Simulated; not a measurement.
# YRh: what changed settings do

All trials start from this input:

```yaml
crystal:
  lattice:
    - [3.407, 0.0, 0.0]
    - [0.0, 3.407, 0.0]
    - [0.0, 0.0, 3.407]
  atoms:
    - { symbol: "Y", position: [0.5, 0.5, 0.5] }
    - { symbol: Rh, position: [0.0, 0.0, 0.0] }
basis:
  ecutwfc: 420
kpoints:
  mp_grid: { grid: [4, 4, 4] }
hamiltonian:
  xc: pbe
scf:
  occupations: { method: gaussian, width: 0.1 }
output:
  forces: true
  stress: true
  eigenvalues: true
```

Command:

```bash
dft run input.yaml --threads 1 --pin off --max-ram 1331MiB --backend cpu --events-out ev --progress --plain --runs-dir out
```

The run converges in 6 SCF iterations on 10 irreducible k-points: pressure 4.60 GPa, no gap.

These settings were drawn at random to show what each does; none of the numbers is a converged property of the crystal. Each trial's input is given as a difference from the reference's; energies are extrapolated to zero smearing where there is one, and pressure is positive in compression.

Trial 1:

```diff
 kpoints:
-  mp_grid: { grid: [4, 4, 4] }
+  mp_grid: { grid: [2, 2, 2] }
 scf:
+  convergence: { dr2_threshold: "1e-9 eV" }
```

The run converges in 7 SCF iterations on 4 irreducible k-points: energy 310 meV per atom above the reference, pressure 2.85 GPa, no gap. It warns that the SCF threshold is loose for the stress.

Trial 2:

```diff
 basis:
-  ecutwfc: 420
+  ecutwfc: 270
 kpoints:
-  mp_grid: { grid: [4, 4, 4] }
+  mp_grid: { grid: [1, 4, 1] }
 hamiltonian:
-  xc: pbe
+  xc: hf
 scf:
-  occupations: { method: gaussian, width: 0.1 }
+  occupations: { method: gaussian, width: "0.01 Ry" }
```

The run converges in 26 SCF iterations on 3 irreducible k-points: pressure 0.02 GPa, gap on the sampled k-points 10.78 eV (the reference is a metal, so it comes from the sampling or the changed settings). It warns that the cutoff lies under the recommended one, 420 eV for these potentials; that the threshold of exact exchange is loose for the stress; that the SCF threshold is loose for the stress; that the mesh lowers the symmetry.

Trial 3:

```diff
 basis:
-  ecutwfc: 420
+  ecutwfc: 430
+magnetization:
+  spin_polarized: true
+  initial_magnetization: 2.0
+  spin_locking: { lock_magnetization: hard }
```

The run converges in 9 SCF iterations on 10 irreducible k-points: energy 512 meV per atom above the reference, pressure 8.35 GPa, no gap, cell moment 2.00 μB. It warns that the SCF threshold is loose for the stress.

Trial 4:

```diff
 scf:
-  occupations: { method: gaussian, width: 0.1 }
+  occupations: { method: tetrahedron_uncorrected }
+magnetization:
+  spin_polarized: true
+  initial_magnetization: 3.0
+  spin_locking: { lock_magnetization: hard }
```

The run converges in 12 SCF iterations on 10 irreducible k-points: energy 1.37 eV per atom above the reference, pressure 15.43 GPa, no gap, cell moment 3.00 μB. It warns that the printed bands weren't solved further after the SCF; that the SCF threshold is loose for the stress.

Trial 5 (strained):

```diff
 crystal:
   lattice:
-    - [3.407, 0.0, 0.0]
-    - [0.0, 3.407, 0.0]
-    - [0.0, 0.0, 3.407]
+    - [3.5401684726, -0.0522352797, -0.0398702905]
+    - [-0.0522352797, 3.2238531401, -0.2327729071]
+    - [-0.0398702905, -0.2327729071, 3.0094254187]
 basis:
-  ecutwfc: 420
+  ecutwfc: 250
+  ecutrho_ratio: 8
 scf:
+  max_iter: 30
+  convergence: { dr2_threshold: "1e-6 eV" }
```

The run converges in 6 SCF iterations on 36 irreducible k-points: energy 1.05 eV per atom above the reference, pressure 28.05 GPa (unreliable at so low a cutoff), no gap. It warns that the cutoff lies under the recommended one, 420 eV for these potentials; that the SCF threshold is loose for the forces; that the SCF threshold is loose for the stress.

Trial 6:

```diff
 hamiltonian:
+  hubbard: { sites: [{ species: "Y", l: d, u: 7.5, j: 0.36 }] }
 scf:
+  lower_state_search: "off"
```

The run converges in 13 SCF iterations on 10 irreducible k-points: pressure 18.93 GPa, no gap. It warns that the count of filled bands differs between k-points. Under a U the state reached may not be the lowest.

Trial 7:

```diff
 hamiltonian:
-  xc: pbe
+  xc: pbesol
 scf:
-  occupations: { method: gaussian, width: 0.1 }
+  occupations: { method: methfessel_paxton, width: 0.015 }
```

The run converges in 6 SCF iterations on 10 irreducible k-points: pressure -0.52 GPa, no gap.

Trial 8:

```diff
 scf:
-  occupations: { method: gaussian, width: 0.1 }
+  occupations: { method: fermi_dirac, width: "600 K" }
```

The run converges in 6 SCF iterations on 10 irreducible k-points: energy 0.36 meV per atom below the reference, pressure 4.60 GPa, no gap.

Trial 9:

```diff
 scf:
-  occupations: { method: gaussian, width: 0.1 }
+  occupations: { method: cold, width: 0.091 }
+  convergence: { dr2_threshold: "1e-7 eV" }
```

The run converges in 6 SCF iterations on 10 irreducible k-points: energy 0.44 meV per atom above the reference, pressure 4.60 GPa, no gap. It warns that the SCF threshold is loose for the stress.

Trial 10:

```diff
 basis:
-  ecutwfc: 420
+  ecutwfc: 300
 scf:
+  algorithm: density_mixing
+  max_iter: 20
```

The run converges in 6 SCF iterations on 10 irreducible k-points: energy 84.0 meV per atom above the reference, pressure 4.53 GPa, no gap. It warns that the cutoff lies under the recommended one, 420 eV for these potentials.

Trial 11:

```diff
 basis:
+  ecutrho_ratio: 5
```

The run converges in 6 SCF iterations on 10 irreducible k-points: energy 0.01 meV per atom above the reference, pressure 4.60 GPa, no gap.

Trial 12:

```diff
-basis:
-  ecutwfc: 420
+basis: {}
 hamiltonian:
+  pseudopotentials: { kind: nc }
 scf:
+  n_extra_bands: 5
+  mixing: { algorithm: pulay }
+  max_iter: 92
```

The program refuses the input:

```text
Error: YAML parse error: error: line 18 column 24: unknown variant `pulay`, expected one of auto, anderson, broyden, msr1
```

Next try, with these keys changed back:

```diff
 scf:
-  mixing: { algorithm: pulay }
```

The run converges in 12 SCF iterations on 10 irreducible k-points: at 1197 eV, the cutoff that these potentials take when none is typed, pressure 4.62 GPa, no gap.

Cost: 13 of the runs behind this (inputs of 2 atoms) needed 1.3 to 15 s of wall time each (median 2.1 s), on one thread (processor not recorded). For example: PBEsol single point, 2 s; PBE single point (10 runs), 1.3 to 5.1 s each; PBE+U single point, 4.4 s. This isn't a like-for-like benchmark. The program was a development build.
